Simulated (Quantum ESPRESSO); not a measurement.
The system is CrB2.

```
Cr B
1.0
     2.97000    0.00000    0.00000
    -1.48500    2.57210    0.00000
     0.00000    0.00000    3.07000
Cr B
1 2
Cartesian
  0.0000 0.0000 0.0000
  1.4850 0.8574 1.5350
  0.0000 1.7147 1.5350
```

Base run:

```yaml
Program: Quantum ESPRESSO 7.5
Functional: PBEsol
Potentials_or_basis: GBRV 1.5 PBEsol
Cutoff: 612 eV
Density_cutoff: 4898 eV
k_mesh: 10 × 10 × 9
Occupations: fermi-dirac, width 0.05 eV
Spin: collinear spin, ferromagnetic start
Starting_moments: "[3.0, 0.0, 0.0] μB"
Hubbard_terms: Cr d U = 8 eV
```

Its results: band gap on the k mesh none (metal or under the smearing width); pressure 34.6 GPa; net moment 3.19 μB per cell; site moments Cr +3.19; B -0.12 μB.

**Question.** After a change of settings the same cell gave: band gap on the k mesh none (metal or under the smearing width); pressure 18.0 GPa; net moment 2.72 μB per cell; site moments Cr +2.76; B -0.10 μB. Which change was it?
A. hubbard terms from Cr d U = 8 eV to Cr d U = 5 eV
B. hubbard terms from Cr d U = 8 eV to none
C. k mesh from 10 × 10 × 9 to 8 × 8 × 7; hubbard terms from Cr d U = 8 eV to none; hubbard projectors from ortho-atomic to none
D. hubbard terms from Cr d U = 8 eV to Cr d U = 2 eV

**Answer.** A.

Caveats: a cell with one magnetic atom can't hold antiferromagnetic order, which such compounds often take; the U is typed as a test and isn't derived for this compound; the pressure on the cell as given is tens of GPa (some runs).

Not every run made on this cell is shown here.

Cost: 9 timed runs behind this (inputs of 3 atoms) took 21 s to 4.8 min of wall time each (median 23 s), on 1 to 2 threads or MPI ranks of Arm Neoverse N1 or Arm Neoverse V1. For example: PBEsol single point, 22 s on 2 MPI ranks; PBEsol+U single point (7 runs), 21 to 27 s each on 2 MPI ranks. Each time covers all that its run computed. The hosts were shared, so the times are rough.
